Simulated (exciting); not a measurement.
# BP (F-43m) in exciting: settings compared, part 2 of 2

exciting sodium. Earlier steps stand in the parts before.

## 3. Band structure, XPBE (cell strained at random at fixed volume)

run_exciting.py

```python
import subprocess
import xml.etree.ElementTree as ET
from ase.io import read
from ase.units import Bohr

atoms = read("BP.xyz")
rmt = {'P': 2.0, 'B': 1.45}  # bohr
tasks = """
<groundstate do="fromscratch" ngridk="6 6 6" rgkmax="6" gmaxvr="14" lmaxapw="10" lmaxmat="10" lmaxvr="8" stype="Methfessel-Paxton 1" swidth="0.00183747" nempty="10" ValenceRelativity="iora*" epsengy="1e-06" epspot="1e-06" maxscl="80" outputlevel="low" mixer="pulay">
  <libxc exchange="XC_GGA_X_XPBE" correlation="XC_GGA_C_XPBE"/>
</groundstate>
<properties>
  <bandstructure>
    <plot1d>
      <path steps="120">
        <point coord="0 0.5 0" label="X"/>
        <point coord="0 0 0" label="G"/>
        <point coord="0 0 0.5" label="Y" breakafter="true"/>
        <point coord="0 0.5 0.5" label="L"/>
        <point coord="0 0 0" label="G"/>
        <point coord="0.5 0 0" label="Z" breakafter="true"/>
        <point coord="0.5 0.5 0" label="N"/>
        <point coord="0 0 0" label="G"/>
        <point coord="0.5 0 0.5" label="M" breakafter="true"/>
        <point coord="0.5 0.5 0.5" label="R"/>
        <point coord="0 0 0" label="G"/>
      </path>
    </plot1d>
  </bandstructure>
  <dos nwdos="300" winddos="-0.6 0.5" inttype="tetra" ngrdos="100" nsmdos="2" lmirep="true"/>
</properties>
"""

root = ET.Element("input")
ET.SubElement(root, "title").text = "BP"
structure = ET.SubElement(root, "structure", speciespath="./", tshift="false")
crystal = ET.SubElement(structure, "crystal", scale="1.0")
for vector in atoms.cell / Bohr:
    ET.SubElement(crystal, "basevect").text = " ".join(f"{x:.12f}" for x in vector)
symbols = atoms.get_chemical_symbols()
for element in dict.fromkeys(symbols):
    species = ET.SubElement(structure, "species", speciesfile=element + ".xml", rmt=str(rmt[element]))
    for symbol, position in zip(symbols, atoms.get_scaled_positions(wrap=False)):
        if symbol == element:
            ET.SubElement(species, "atom", coord=" ".join(f"{x:.12f}" for x in position))
root.extend(ET.fromstring("<tasks>" + tasks + "</tasks>"))
ET.indent(root)
ET.ElementTree(root).write("input.xml")
subprocess.run(["exciting_smp"], check=True)
```

BP.xyz

```xyz
2
Lattice="0.0219060000 2.2912540000 2.1969380000 2.2940780000 -0.0016910000 2.2205340000 2.3018950000 2.3226670000 -0.0095080000" Properties=species:S:1:pos:R:3 pbc="T T T"
P      3.4634092500      3.4591725000      3.3059730000
B      0.0000000000      0.0000000000      0.0000000000
```

Potentials or basis: all-electron LAPW+lo, shipped species files with second energy derivatives, valence relativity iora*.

Command:

```
> OMP_NUM_THREADS=1 python run_exciting.py
```

Output:

```text
================================================================================
EXCITING SODIUM started
[... 10 lines left out ...]

 Lattice vectors (cartesian) :
      0.0413963405      4.3298425447      4.1516111354
      4.3351791313     -0.0031955269      4.1962011131
      4.3499511204      4.3892045115     -0.0179675160

 Reciprocal lattice vectors (cartesian) :
     -0.7339905916      0.7305328237      0.7588566531
      0.7292936152     -0.7197284446      0.7433549657
      0.7245946640      0.7103321996     -0.7480522730

 Unit cell volume                           :     157.6631259435
 Brillouin zone volume                      :       1.5732924992

 Species :    1 (P)
     parameters loaded from                 :    P.xml
     name                                   :    phosphorus

     atomic positions (lattice) :
       1 :   0.75000000  0.75000000  0.75000000

 Species :    2 (B)
     parameters loaded from                 :    B.xml
     name                                   :    boron

     atomic positions (lattice) :
       1 :   0.00000000  0.00000000  0.00000000

 Total number of atoms per unit cell        :       2

 Spin treatment                             :    spin-unpolarised

 Number of Bravais lattice symmetries       :       2
 Number of crystal symmetries               :       1

 k-point grid                               :       6    6    6
 Total number of k-points                   :     216
 k-point set is reduced with crystal symmetries

 R^MT_min * |G+k|_max (rgkmax)              :       6.00000000

 G-vector grid sizes                        :      27    27    30
 Total number of G-vectors                  :    7353

 Total nuclear charge                       :     -20.00000000
 Total electronic charge                    :      20.00000000

 Number of empty states                     :      10
 Total number of valence states             :      15

 Exchange-correlation type                  :     100
     libxc; exchange: Extended PBE by Xu & Goddard III; correlation: Extended PBE by Xu & Goddard III (see libxc for references)

 Smearing scheme                            :    Methfessel-Paxton order 1, Phys. Rev. B 40, 3616 (1989)
 Smearing width                             :       0.00183747

[... 5 lines left out ...]
* Groundstate module started                                                   *
********************************************************************************
 Output level for this task is set to low

++++++++++++++++++++++++++++++++++++++++++++++++++++++++++++++++++++++++++++++++
[... 5 lines left out ...]
+ SCF iteration number :    1                                                  +
++++++++++++++++++++++++++++++++++++++++++++++++++++++++++++++++++++++++++++++++
 Total energy                               :      -367.55416542
 _______________________________________________________________
 Fermi energy                               :         0.29596848
 DOS at Fermi energy (states/Ha/cell)       :         0.00000000
 Electron charge: Core leakage              :         0.00174703

 Estimated fundamental gap                  :         0.05713623
        valence-band maximum at    1      0.0000  0.0000  0.0000
     conduction-band minimum at   15      0.3333  0.3333  0.0000

++++++++++++++++++++++++++++++++++++++++++++++++++++++++++++++++++++++++++++++++
+ SCF iteration number :    2                                                  +
++++++++++++++++++++++++++++++++++++++++++++++++++++++++++++++++++++++++++++++++
 Total energy                               :      -368.26934527
 _______________________________________________________________
 Fermi energy                               :         0.33048024
 DOS at Fermi energy (states/Ha/cell)       :        -0.00000000
 Electron charge: Core leakage              :         0.00177465

 Estimated fundamental gap                  :         0.02192377
        valence-band maximum at    1      0.0000  0.0000  0.0000
     conduction-band minimum at   22      0.5000  0.5000  0.0000

 RMS change in effective potential (target) :  0.236716      ( 0.100000E-05)
 Absolute change in total energy   (target) :  0.715180      ( 0.100000E-05)
 Charge distance                   (target) :  0.687453E-01  ( 0.100000E-04)

++++++++++++++++++++++++++++++++++++++++++++++++++++++++++++++++++++++++++++++++
+ SCF iteration number :    3                                                  +
++++++++++++++++++++++++++++++++++++++++++++++++++++++++++++++++++++++++++++++++
 Total energy                               :      -367.92674602
 _______________________________________________________________
 Fermi energy                               :         0.32966903
 DOS at Fermi energy (states/Ha/cell)       :        -0.00000000
 Electron charge: Core leakage              :         0.00177789

 Estimated fundamental gap                  :         0.02190733
        valence-band maximum at    1      0.0000  0.0000  0.0000
     conduction-band minimum at   22      0.5000  0.5000  0.0000

 RMS change in effective potential (target) :   46629.3      ( 0.100000E-05)
 Absolute change in total energy   (target) :  0.342599      ( 0.100000E-05)
 Charge distance                   (target) :  0.800212E-02  ( 0.100000E-04)
[... 273 lines left out ...]
++++++++++++++++++++++++++++++++++++++++++++++++++++++++++++++++++++++++++++++++
+ SCF iteration number :   20                                                  +
++++++++++++++++++++++++++++++++++++++++++++++++++++++++++++++++++++++++++++++++
 Total energy                               :      -367.15781692
 _______________________________________________________________
 Fermi energy                               :         0.32115598
 DOS at Fermi energy (states/Ha/cell)       :        -0.00000000
 Electron charge: Core leakage              :         0.00177219

 Estimated fundamental gap                  :         0.02998352
        valence-band maximum at    1      0.0000  0.0000  0.0000
     conduction-band minimum at   22      0.5000  0.5000  0.0000

 RMS change in effective potential (target) :  0.171984E-06  ( 0.100000E-05)
 Absolute change in total energy   (target) :  0.456728E-07  ( 0.100000E-05)
 Charge distance                   (target) :  0.923494E-08  ( 0.100000E-04)

++++++++++++++++++++++++++++++++++++++++++++++++++++++++++++++++++++++++++++++++
+ SCF iteration number :   21                                                  +
++++++++++++++++++++++++++++++++++++++++++++++++++++++++++++++++++++++++++++++++
 Total energy                               :      -367.15781695
 _______________________________________________________________
 Fermi energy                               :         0.32115598
 DOS at Fermi energy (states/Ha/cell)       :        -0.00000000
 Electron charge: Core leakage              :         0.00177219

 Estimated fundamental gap                  :         0.02998352
        valence-band maximum at    1      0.0000  0.0000  0.0000
     conduction-band minimum at   22      0.5000  0.5000  0.0000

 RMS change in effective potential (target) :  0.148861E-06  ( 0.100000E-05)
 Absolute change in total energy   (target) :  0.353501E-07  ( 0.100000E-05)
 Charge distance                   (target) :  0.385789E-09  ( 0.100000E-04)

++++++++++++++++++++++++++++++++++++++++++++++++++++++++++++++++++++++++++++++++
| Convergency criteria checked for the last 2 iterations                       +
| Convergence targets achieved. Performing final SCF iteration                 +
++++++++++++++++++++++++++++++++++++++++++++++++++++++++++++++++++++++++++++++++
 Total energy                               :      -367.15781723
 _______________________________________________________________
 Fermi energy                               :         0.32115598
 DOS at Fermi energy (states/Ha/cell)       :        -0.00000000
 Electron charge: Core leakage              :         0.00177219

 Estimated fundamental gap                  :         0.02998352
        valence-band maximum at    1      0.0000  0.0000  0.0000
     conduction-band minimum at   22      0.5000  0.5000  0.0000

++++++++++++++++++++++++++++++++++++++++++++++++++++++++++++++++++++++++++++++++
[... 9 lines left out ...]
| EXCITING SODIUM stopped                                                      =
================================================================================
```

Results:

```
Free energy             : -9990.8732 eV
Band gap on the k mesh  : 0.82 eV, indirect (least direct gap 2.96 eV)
Band gap along the path : 0.71 eV, indirect (least direct gap 2.96 eV)
```

Levels at the corners of the path, in eV from the valence-band top:
| point | band 2 | band 3 | band 4 | band 5 | band 6 | band 7 |
| --- | --- | --- | --- | --- | --- | --- |
| X | -9.26 | -2.19 | -1.75 | 3.40 | 4.20 | 5.03 |
| Γ | -0.40 | -0.30 | 0.00 | 2.96 | 3.12 | 3.43 |
| Y | -9.25 | -2.17 | -1.68 | 3.57 | 4.39 | 4.81 |
| L | -8.90 | -4.38 | -4.14 | 1.18 | 1.64 | 11.37 |
| Γ | -0.40 | -0.30 | 0.00 | 2.96 | 3.12 | 3.43 |
| Z | -9.27 | -2.34 | -1.87 | 3.17 | 4.23 | 4.75 |
| N | -8.60 | -4.69 | -4.51 | 0.82 | 1.18 | 11.71 |
| Γ | -0.40 | -0.30 | 0.00 | 2.96 | 3.12 | 3.43 |
| M | -8.98 | -4.23 | -4.11 | 1.31 | 1.73 | 11.49 |
| R | -9.26 | -2.23 | -1.73 | 3.44 | 4.43 | 4.71 |
| Γ | -0.40 | -0.30 | 0.00 | 2.96 | 3.12 | 3.43 |

States per cell in windows of 1 eV (zero at the valence-band top; states under -8 eV left out):
```tsv
from (eV)	total	P1 p	B2 p	P1 d	P1 s	B2 s
-8.0	0.50	0.11	0.03	0.01	0.05	0.06
-7.0	0.38	0.09	0.03	0.01	0.03	0.03
-6.0	0.89	0.25	0.10	0.01	0.03	0.03
-5.0	0.93	0.27	0.13	0.02	0.02	0.02
-4.0	1.09	0.34	0.17	0.02	0.02	0.01
-3.0	0.88	0.28	0.15	0.03	0.01	0.01
-2.0	0.42	0.14	0.08	0.02	0.00	0.00
-1.0	0.09	0.03	0.02	0.01	0.00	0.00
0.0	0.02	0.00	0.00	0.00	0.00	0.00
1.0	0.16	0.01	0.01	0.02	0.01	0.01
2.0	0.49	0.04	0.04	0.06	0.03	0.02
3.0	1.29	0.11	0.13	0.16	0.09	0.05
4.0	0.84	0.12	0.09	0.10	0.03	0.02
5.0	1.46	0.25	0.14	0.17	0.05	0.05
6.0	0.82	0.14	0.08	0.10	0.03	0.04
7.0	0.64	0.10	0.09	0.07	0.04	0.03
```

Caveat: the mesh misses the band edges, which the band path finds closer together.

## 4. The reference run

An earlier run on the cell as given: functional PBE; potentials or basis all-electron LAPW+lo, shipped species files, valence relativity iora*; rgkmax 7; k mesh 10 × 10 × 10; occupations fermi-dirac, width 0.05 eV; no spin polarisation.

* Band gap on the k mesh: 1.25 eV, indirect (least direct gap 3.41 eV)
* All electrons inside the program's atomic spheres: P 12.92; B 3.22 (radii P 2.0, B 1.45 bohr)

## 5. Overview

| task | level | potentials or basis | cell | k mesh | smearing | outputlevel | epsengy | epspot | maxscl | rgkmax | other keys | gap on the mesh (eV) |
| --- | --- | --- | --- | --- | --- | --- | --- | --- | --- | --- | --- | --- |
| band structure | Xalpha+TS | all-electron LAPW+lo, shipped species files, valence relativity iora* | as given | 10 × 10 × 10 | gaussian 0.0272 eV | low | 1e-06 Ha | 1e-06 Ha | 80 | 6 | - | 1.09 |
| band structure | XPBE | all-electron LAPW+lo, shipped species files with second energy derivatives, valence relativity iora* | cell strained at random at fixed volume | 6 × 6 × 6 | methfessel-paxton 0.05 eV | low | 1e-06 Ha | 1e-06 Ha | 80 | 6 | mixer = pulay | 0.82 |
| single point | PBE | all-electron LAPW+lo, shipped species files, valence relativity iora* | as given | 10 × 10 × 10 | fermi-dirac 0.05 eV | - | 1e-05 Ha | 1e-05 Ha | 60 | 7 | - | 1.25 |

Alike in all rows: no spin polarisation.

Caveats: the dispersion energy is computed afterwards and isn't part of the total energy (some runs); the mesh misses the band edges, which the band path finds closer together (some runs).

Compare energies only between runs with the same functional and basis.
